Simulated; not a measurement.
**CaIn under changes of volume**

One of the cells (28.386 Å³/atom); the others are scaled copies at fixed shape and fractional positions:

```
In Ca
1.0
     3.84337    0.00000    0.00000
     0.00000    3.84337    0.00000
     0.00000    0.00000    3.84337
In Ca
1 1
Cartesian
  1.9217 1.9217 1.9217
  0.0000 0.0000 0.0000
```

The cell comes from a database or a generator and needn't be the stable form of this composition.

| Item | Value |
| --- | --- |
| Program | unnamed code |
| Functional | PBE |
| Potentials or basis | built-in PAW |
| Cutoff | 420 eV (not typed: the program's choice for these potentials) |
| k mesh | 7 × 7 × 7 |
| Occupations | fermi-dirac, width 0.05 eV |
| Spin | no spin polarisation |

| volume (Å³/atom) | energy over the lowest point (meV/atom) | pressure (GPa) |
| --- | --- | --- |
| 26.683 | 19.24 | 3.1 |
| 27.251 | 9.85 | 2.2 |
| 27.818 | 3.73 | 1.3 |
| 28.386 | 0.54 | 0.5 |
| 28.954 | 0.00 | -0.2 |
| 29.521 | ? | ? |
| 30.089 | 5.82 | -1.4 |

Problem. What does the run at 29.521 Å³/atom give?

Solution. Energy over the lowest point 1.83 meV/atom; pressure -0.8 GPa.

Worked out: A Birch-Murnaghan fit of order 3 (a polynomial in V^(-2/3)) to the other rows has its minimum at 28.79 Å³/atom with B0 = V·E''(V) = 35 GPa and B' = 4.3. It gives 1.83 meV/atom at 29.521 Å³/atom, against the run's 1.83, and -dE/dV = -0.8 GPa, against -0.8.

Energies are extrapolated to zero smearing.

Cost: 7 timed runs behind this (PBE single point; inputs of 2 atoms) took 0.94 to 1.5 s of wall time each (median 1.3 s), on 2 threads of Intel Xeon at 2.7 GHz. Launch command: `dft run input.yaml --threads 2 --pin off --max-ram 5120MiB --backend cpu --events-out ev --progress --plain --runs-dir out`. The hosts were shared, so the times are rough. The program was a development build.
